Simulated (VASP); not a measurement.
# HfSi2 (Cmcm) in VASP: further runs

Aim: see how the results for HfSi2 move with the level of theory and the settings. Levels: PBE, BLYP+D3. Tasks: single point, relaxation of cell and atoms.

Everything below comes from runs of VASP 6.6.1. Logs are shortened: lines on timing, memory, paths and dates and some standing lists are left out, and cuts for length are marked.

**1. Starting point**

The structure is orthorhombic, space group Cmcm (No. 63). Conventional cell: a = 3.672 Å, b = 14.570 Å, c = 3.641 Å, α = 90.00°, β = 90.00°, γ = 90.00°. Around Hf (site symmetry m2m) lie 10 Si at 2.67 to 3.02 Å. Around Si (site symmetry m2m) lie 4 Si at 2.59 Å and 4 Hf at 2.78 to 2.79 Å. Around Si (site symmetry m2m) lie 2 Si at 2.50 Å and 4 Hf at 2.67 Å.

**2. Single point, PBE**

The input, INCAR:

```
SYSTEM = HfSi2
ALGO     = Normal         ! electronic algorithm
EDIFF    = 1E-6           ! SCF threshold, eV
ENCUT    = 520            ! plane-wave cutoff, eV
GGA      = PE             ! functional
ISIF     = 2              ! what is computed and relaxed
ISMEAR   = 0              ! smearing method
LASPH    = .TRUE.         ! aspherical terms in the spheres
LCHARG   = .FALSE.        ! write CHGCAR
LREAL    = .FALSE.        ! projectors in reciprocal space
LWAVE    = .FALSE.        ! write WAVECAR
NELM     = 60             ! most SCF steps
PREC     = Accurate       ! precision mode
SIGMA    = 0.012          ! smearing width, eV
```

The input, KPOINTS:

```
k-points
0
G
  8 8 7
  0 0 0
```

The input, POSCAR:

```
HfSi2
1.0
    1.8360000000     -7.2850000000      0.0000000000
    1.8360000000      7.2850000000      0.0000000000
    0.0000000000      0.0000000000      3.6410000000
Hf Si
2 4
Direct
    0.1060000000      0.8940000000      0.2500000000
    0.8940000000      0.1060000000      0.7500000000
    0.7500000000      0.2500000000      0.2500000000
    0.2500000000      0.7500000000      0.7500000000
    0.4410000000      0.5590000000      0.2500000000
    0.5590000000      0.4410000000      0.7500000000
```

Potentials or basis: VASP PAW PBE potentials, release 64 (Hf_pv, Si).

Command:

```sh
> cat potpaw_PBE.64/Hf_pv/POTCAR potpaw_PBE.64/Si/POTCAR > POTCAR
> mpirun -np 1 vasp_std > vasp.out
```

OUTCAR:

```text
SYSTEM = HfSi2
   EDIFF = 1E-6
   ENCUT = 520
   GGA = PE
   ISIF = 2
   ISMEAR = 0
   LASPH = .TRUE.
   LREAL = .FALSE.
   NELM = 60
   PREC = Accurate

 ion  position               nearest neighbor table
   1  0.106  0.894  0.250-   6 2.67   6 2.67   6 2.67   6 2.67   4 2.78   4 2.78   3 2.79   3 2.79
                             5 3.02   5 3.02   2 3.59   2 3.59
   2  0.894  0.106  0.750-   5 2.67   5 2.67   5 2.67   5 2.67   3 2.78   3 2.78   4 2.79   4 2.79
                             6 3.02   6 3.02   1 3.59   1 3.59
   3  0.750  0.250  0.250-   4 2.59   4 2.59   4 2.59   4 2.59   2 2.78   2 2.78   1 2.79   1 2.79

   4  0.250  0.750  0.750-   3 2.59   3 2.59   3 2.59   3 2.59   1 2.78   1 2.78   2 2.79   2 2.79

   5  0.441  0.559  0.250-   6 2.50   6 2.50   2 2.67   2 2.67   2 2.67   2 2.67   1 3.02   1 3.02

   6  0.559  0.441  0.750-   5 2.50   5 2.50   1 2.67   1 2.67   1 2.67   1 2.67   2 3.02   2 3.02

  LATTYP: Found a base centered orthorhombic cell.
 ALAT       =     3.6720000000
 B/A-ratio  =     3.9678649237
 C/A-ratio  =     0.9915577342

  Lattice vectors:

 A1 = (   1.8360000000,  -7.2850000000,   0.0000000000)
 A2 = (   1.8360000000,   7.2850000000,   0.0000000000)
 A3 = (   0.0000000000,   0.0000000000,   3.6410000000)

Analysis of symmetry for initial positions (statically):
=====================================================================
 Subroutine PRICEL returns:
 Original cell was already a primitive cell.

 Routine SETGRP: Setting up the symmetry group for a
 base centered orthorhombic supercell.

 Subroutine GETGRP returns: Found  8 space group operations
 (whereof  4 operations were pure point group operations)
 out of a pool of  8 trial point group operations.

The static configuration has the point symmetry C_2h.
 The point group associated with its full space group is D_2h.

Analysis of symmetry for dynamics (positions and initial velocities):
=====================================================================
 Subroutine PRICEL returns:
 Original cell was already a primitive cell.

 Routine SETGRP: Setting up the symmetry group for a
 base centered orthorhombic supercell.

 Subroutine GETGRP returns: Found  8 space group operations
 (whereof  4 operations were pure point group operations)
 out of a pool of  8 trial point group operations.

The dynamic configuration has the point symmetry C_2h.
 The point group associated with its full space group is D_2h.

 Subroutine INISYM returns: Found  8 space group operations
 (whereof  4 operations are pure point group operations),
 and found     1 'primitive' translations

----------------------------------------------------------------------------------------

                                     Primitive cell

  volume of cell :      97.3986

  direct lattice vectors                    reciprocal lattice vectors
     1.836000000 -7.285000000  0.000000000     0.272331155 -0.068634180  0.000000000
     1.836000000  7.285000000  0.000000000     0.272331155  0.068634180  0.000000000
     0.000000000  0.000000000  3.641000000     0.000000000  0.000000000  0.274649821

  length of vectors
     7.512797149  7.512797149  3.641000000     0.280846770  0.280846770  0.274649821

  position of ions in fractional coordinates (direct lattice)
     0.106000000  0.894000000  0.250000000
     0.894000000  0.106000000  0.750000000
     0.750000000  0.250000000  0.250000000
     0.250000000  0.750000000  0.750000000
     0.441000000  0.559000000  0.250000000
     0.559000000  0.441000000  0.750000000

  ion indices of the primitive-cell ions
   primitive index   ion index
                 1           1
                 2           2
                 3           3
                 4           4
                 5           5
                 6           6

----------------------------------------------------------------------------------------

 KPOINTS: k-points

Automatic generation of k-mesh.
 Grid dimensions read from file:
 generate k-points for:    8    8    7

 Generating k-lattice:

  Cartesian coordinates                     Fractional coordinates (reciprocal lattice)
     0.034041394 -0.008579272  0.000000000     0.125000000  0.000000000  0.000000000
     0.034041394  0.008579272  0.000000000     0.000000000  0.125000000  0.000000000
     0.000000000  0.000000000  0.039235689     0.000000000  0.000000000  0.142857143

  Length of vectors
     0.035105846  0.035105846  0.039235689

  Shift w.r.t. Gamma in fractional coordinates (k-lattice)
     0.000000000  0.000000000  0.000000000

 Subroutine IBZKPT returns following result:
 ===========================================

 Found     84 irreducible k-points:

 Following reciprocal coordinates:
            Coordinates               Weight
  0.000000  0.000000  0.000000      1.000000
  0.125000  0.000000  0.000000      4.000000
  0.250000  0.000000  0.000000      4.000000
  0.375000  0.000000  0.000000      4.000000
  0.500000  0.000000  0.000000      2.000000
  0.125000  0.125000  0.000000      2.000000
[... 16 lines left out ...]
  0.125000  0.000000  0.142857      8.000000
  0.250000  0.000000  0.142857      8.000000
 [... further k-points ...]
   k-points           NKPTS =     84   k-points in BZ     NKDIM =     84   number of bands    NBANDS=     22
   number of dos      NEDOS =    301   number of ions     NIONS =      6
   total plane-waves  NPLWV =  87808
   dimension x,y,z NGX =    56 NGY =   56 NGZ =   28
   dimension x,y,z NGXF=   112 NGYF=  112 NGZF=   56
   ions per type =               2   4
   NGX,Y,Z   is equivalent  to a cutoff of  12.39, 12.39, 12.78 a.u.
   NGXF,Y,Z  is equivalent  to a cutoff of  24.78, 24.78, 25.57 a.u.
 SYSTEM =  HfSi2
   PREC   = accura    normal or accurate (medium, high low for compatibility)
   ISTART =      0    job   : 0-new  1-cont  2-samecut
   ICHARG =      2    charge: 1-file 2-atom 10-const
   ISPIN  =      1    spin polarized calculation?
   LNONCOLLINEAR =      F non collinear calculations
   LSORBIT =      F    spin-orbit coupling
   LASPH  =      T    aspherical Exc in radial PAW
   ENCUT  =  520.0 eV  38.22 Ry    6.18 a.u.  13.97 13.97  6.77*2*pi/ulx,y,z
   NELM   =     60;   NELMIN=  2; NELMDL= -5     # of ELM steps
   EDIFF  = 0.1E-05   stopping-criterion for ELM
   LREAL  =      F    real-space projection
   EDIFFG = 0.1E-04   stopping-criterion for IOM
   NSW    =      0    number of steps for IOM
   IBRION =     -1    ionic relax: 0-MD 1-quasi-New 2-CG
   NFREE  =      0    steps in history (QN), initial steepest desc. (CG)
   ISIF   =      2    stress and relaxation
   ISYM   =      2    0-nonsym 1-usesym 2-fastsym
   POTIM  = 0.5000    time-step for ionic-motion
   TEBEG  =    0.0;   TEEND  =   0.0 temperature during run
   PSTRESS=    0.0 pullay stress
   NELECT =      36.0000    total number of electrons
   NUPDOWN=      -1.0000    fix difference up-down
   EMIN   =  10.00;   EMAX   =-10.00  energy-range for DOS
   EFERMI =   0.00;   METHOD = LEGACY
   ISMEAR =     0;   SIGMA  =   0.01  broadening in eV -4-tet -1-fermi 0-gaus
   EFERMI_NEDOS =   21; number of points for ismear=-14 and -15
   IALGO  =     38    algorithm
   IMIX   =      4    mixing-type and parameters
     AMIX     =   0.40;   BMIX     =  1.00
     AMIX_MAG =   1.60;   BMIX_MAG =  1.00
  volume/ion in A,a.u.               =      16.23       109.55
  Fermi-wavevector in a.u.,A,eV,Ry     =   1.174874  2.220190 18.780521  1.380329
  Thomas-Fermi vector in A             =   2.311264
   LORBIT       =      0    0 simple, 1 ext, 2 COOP (PROOUT), +10 PAW based schemes
   GGA     = PE    functional components
   LHFCALC =     F    Hartree Fock is set to
   AEXX    =    0.0000 exact exchange contribution
   IVDW    =     0    specifies the selected vdW correction
   LEPSILON=     F    determine dielectric tensor
   LRPA    =     F    only Hartree local field effects (RPA)
 non-spin polarized calculation
 Gauss-broadening in eV      SIGMA  =   0.01
  energy-cutoff  :      520.00
  volume of cell :       97.40
 maximum number of plane-waves:      2644
   NGX = 27   NGY = 27   NGZ = 13

 number of electron      35.9999999 magnetization

 Free energy of the ion-electron system (eV)
  ---------------------------------------------------
  ext. energy  EPLUGINS =         0.00000000
  ---------------------------------------------------
  free energy    TOTEN  =       -44.86818163 eV

  energy without entropy =      -44.86793510  energy(sigma->0) =      -44.86805837

 E-fermi :   8.4076     XC(G=0): -11.4077

 val. band max:        8.4073657949   @ k =  -0.2500   0.2500   0.1429
 cond. band min:       8.4177933302   @ k =   0.1250   0.0000   0.4286
 fundamental gap:      0.0104275353
 Fermi energy:         8.4076311853

 k-point     1 :       0.0000    0.0000    0.0000
  band No.  band energies     occupation
      1     -22.3628      2.00000
      2     -22.2689      2.00000
      3     -22.2542      2.00000
      4     -22.2485      2.00000
      5     -22.2298      2.00000
      6     -22.2023      2.00000
[... 14 lines left out ...]
     21      10.0722      0.00000
     22      10.3405      0.00000

 k-point     2 :       0.1250    0.0000    0.0000
  band No.  band energies     occupation
      1     -22.3595      2.00000
      2     -22.2886      2.00000
      3     -22.2725      2.00000
      4     -22.2473      2.00000
      5     -22.2279      2.00000
      6     -22.2007      2.00000
[... 14 lines left out ...]
     21       9.9148      0.00000
     22       9.9904      0.00000

 k-point     3 :       0.2500    0.0000    0.0000
  band No.  band energies     occupation
      1     -22.3516      2.00000
      2     -22.3355      2.00000
      3     -22.3162      2.00000
      4     -22.2445      2.00000
      5     -22.2234      2.00000
      6     -22.1968      2.00000
[... 14 lines left out ...]
     21       9.5319      0.00000
     22      10.0560      0.00000
[... 476 lines left out ...]
 k-point    23 :       0.1250    0.0000    0.1429
  band No.  band energies     occupation
      1     -22.3529      2.00000
      2     -22.2852      2.00000
      3     -22.2707      2.00000
      4     -22.2654      2.00000
      5     -22.2364      2.00000
      6     -22.2256      2.00000
[... 14 lines left out ...]
     21      10.1891      0.00000
     22      10.6702      0.00000

 k-point    24 :       0.2500    0.0000    0.1429
  band No.  band energies     occupation
      1     -22.3454      2.00000
      2     -22.3313      2.00000
      3     -22.3141      2.00000
      4     -22.2616      2.00000
      5     -22.2322      2.00000
      6     -22.2211      2.00000
[... 14 lines left out ...]
     21      10.2889      0.00000
     22      10.5148      0.00000

 [... further k-points ...]

------------------------ aborting loop because EDIFF is reached ----------------------------------------

  FORCE on cell =-STRESS in cart. coord.  units (eV):
  Direction    XX          YY          ZZ          XY          YZ          ZX
  --------------------------------------------------------------------------------------
  -------------------------------------------------------------------------------------
  Total        1.3947322     -0.1940431      1.0014805      0.0000000     -0.0000000      0.0000000
  in kB       22.9429098     -3.1919493     16.4740425      0.0000000     -0.0000000      0.0000000
  external PRESSURE =      12.0750010 kB  Pullay stress =       0.0000000 kB

 VOLUME and BASIS-vectors are now :
 -----------------------------------------------------------------------------
  energy-cutoff  :      520.00
  volume of cell :       97.40
      direct lattice vectors                 reciprocal lattice vectors
     1.836000000 -7.285000000  0.000000000     0.272331155 -0.068634180  0.000000000
     1.836000000  7.285000000  0.000000000     0.272331155  0.068634180  0.000000000
     0.000000000  0.000000000  3.641000000     0.000000000  0.000000000  0.274649821

 POSITION                                       TOTAL-FORCE (eV/Angst)
 -----------------------------------------------------------------------------------
      1.83600      5.74058      0.91025         0.000000      0.154149      0.000000
      1.83600     -5.74058      2.73075         0.000000     -0.154149     -0.000000
      1.83600     -3.64250      0.91025         0.000000      0.052297     -0.000000
      1.83600      3.64250      2.73075         0.000000     -0.052297      0.000000
      1.83600      0.85963      0.91025         0.000000     -0.658611      0.000000
      1.83600     -0.85963      2.73075         0.000000      0.658611     -0.000000
 -----------------------------------------------------------------------------------
    total drift:                               -0.000000      0.000000     -0.000000

  FREE ENERGIE OF THE ION-ELECTRON SYSTEM (eV)
  ---------------------------------------------------
  free  energy   TOTEN  =       -44.8681816330 eV

  energy  without entropy=      -44.8679350975  energy(sigma->0) =      -44.86805837
```

Run time: 5 min. Hardware: 1 thread of Intel Xeon Platinum 8175M at 2.50GHz (Skylake/Cascade Lake), shared host; peak memory 0.37 GiB.

Results:

| Quantity | Value |
| --- | --- |
| Free energy | -44.8682 eV |
| Pressure | 1.2 GPa |
| Largest force | 0.659 eV/Å |
| Band gap on the k mesh | none (metal or under the smearing width) |

Forces on the atoms (eV/Å):
```
Hf   0.000  0.154  0.000
Hf   0.000 -0.154  0.000
Si   0.000  0.052  0.000
Si   0.000 -0.052  0.000
Si   0.000 -0.659  0.000
Si   0.000  0.659  0.000
```

Stress tensor (GPa, compression positive):
```
 2.29  0.00  0.00
 0.00 -0.32  0.00
 0.00  0.00  1.65
```

Levels at points of the mesh, in eV from the Fermi level:
```tsv
k point	band 16	band 17	band 18	band 19	band 20	band 21
(0.00, 0.00, 0.00)	-2.25	-2.23	0.16	1.08	1.35	1.66
(0.50, 0.00, 0.00)	-1.70	-0.88	-0.50	-0.42	0.82	1.22
(0.50, 0.50, 0.00)	-1.93	-1.61	0.47	1.23	1.37	1.53
```

Spin-orbit coupling is left out, which matters for the levels of Hf.

[end of part 1 of 3]
